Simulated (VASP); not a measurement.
Input of a VASP 6.6.1 run:

INCAR

```
PREC = Accurate
ENCUT = 600
EDIFF = 1E-7
ISMEAR = 0
SIGMA = 0.1
LREAL = F
LASPH = T
NELM = 150
ALGO = Normal
ISIF = 3
LWAVE = F
LCHARG = F
ISPIN = 2
MAGMOM = 0.32 0.25
LORBIT = 11
LMAXMIX = 4
GGA = PE
IBRION = 2
NSW = 100
EDIFFG = -0.005
```

File KPOINTS:

```
regular mesh
0
Gamma
  14 14 14
```

Contents of POSCAR:

```
TiNi
1.0
    2.9880661300      0.0000000000      0.0000000000
    0.0000000000      2.9880661300      0.0000000000
    0.0000000000      0.0000000000      2.9880661300
Ti Ni
1 1
Direct
    0.5000000000      0.5000000000      0.5000000000
    0.0000000000      0.0000000000      0.0000000000
```

Potentials or basis: VASP PAW PBE potentials, release 64 (Ti_sv, Ni).

The run is started by

```console
$ cat potpaw_PBE.64/Ti_sv/POTCAR potpaw_PBE.64/Ni/POTCAR > POTCAR
$ mpirun -np 1 vasp_std > vasp.out
```

Task: Predict the space group after relaxing (to 0.05 Å).

Result: Pm-3m (No. 221).

Task: Estimate the relaxed cell.

Result: a = 3.010 Å, b = 3.010 Å, c = 3.010 Å, α = 90.00°, β = 90.00°, γ = 90.00°.

Task: Estimate the band gap on the k mesh.

Result: None (metal or under the smearing width).

Final structure:
```cif
data_structure
_symmetry_space_group_name_H-M 'P 1'
_symmetry_Int_Tables_number 1
_cell_length_a 3.0101
_cell_length_b 3.0101
_cell_length_c 3.0101
_cell_angle_alpha 90.000
_cell_angle_beta 90.000
_cell_angle_gamma 90.000
_cell_volume 27.27
loop_
_atom_site_label
_atom_site_type_symbol
_atom_site_fract_x
_atom_site_fract_y
_atom_site_fract_z
_atom_site_occupancy
Ti1 Ti 0.50000 0.50000 0.50000 1
Ni1 Ni 0.00000 0.00000 0.00000 1
```

The PBE cell relaxation behind this (2 atoms in its input) took 2.5 min of wall time on one MPI rank of AMD EPYC 9R45 (Zen 5). The host was shared with other jobs, which can slow a run.
